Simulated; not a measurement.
Here is a calculation.

input.yaml

```yaml
crystal:
  lattice:
    - [3.7500238339, 0.0, 0.0]
    - [-1.8750119169, 3.2476159049, 0.0]
    - [0.0, 0.0, 6.2348208942]
  atoms:
    - { symbol: Zr, position: [0.0, 0.0, 0.01250955] }
    - { symbol: Se, position: [0.6666666667, 0.3333333333, 0.75337843] }
    - { symbol: S, position: [0.3333333333, 0.6666666667, 0.23411203] }
hamiltonian:
  xc: lda
  pseudopotentials: { kind: paw }
kpoints:
  mp_grid: { grid: [8, 8, 5] }
  band_path:
    path:
      - [[0.0, 0.0, 0.0], [0.5, 0.0, 0.0], [0.3333333333, 0.3333333333, 0.0], [0.0, 0.0, 0.0], [0.0, 0.0, 0.5], [0.5, 0.0, 0.5], [0.3333333333, 0.3333333333, 0.5], [0.0, 0.0, 0.5]]
      - [[0.5, 0.0, 0.5], [0.5, 0.0, 0.0]]
      - [[0.3333333333, 0.3333333333, 0.0], [0.3333333333, 0.3333333333, 0.5]]
    npoints: 14
scf:
  occupations: { method: fermi_dirac, width: 0.05 }
  n_extra_bands: 7
output:
  forces: true
  stress: true
  eigenvalues: true
  fatbands: true
```

Potentials or basis: built-in PAW.

The run is started by

```sh
$ dft run input.yaml --threads 2 --pin off --max-ram 5632MiB --backend cpu --events-out ev --progress --plain --runs-dir out
```

(1) What does it give for the band gap on the k mesh?

(2) Predict the largest force.

## Answers

(1) 0.61 eV, indirect (least direct gap 1.17 eV).

(2) 0.332 eV/Å.

Caveat: the PAW data sets come from PBE, with cores solved anew for the run's functional, which leaves a small shift of forces and pressure.
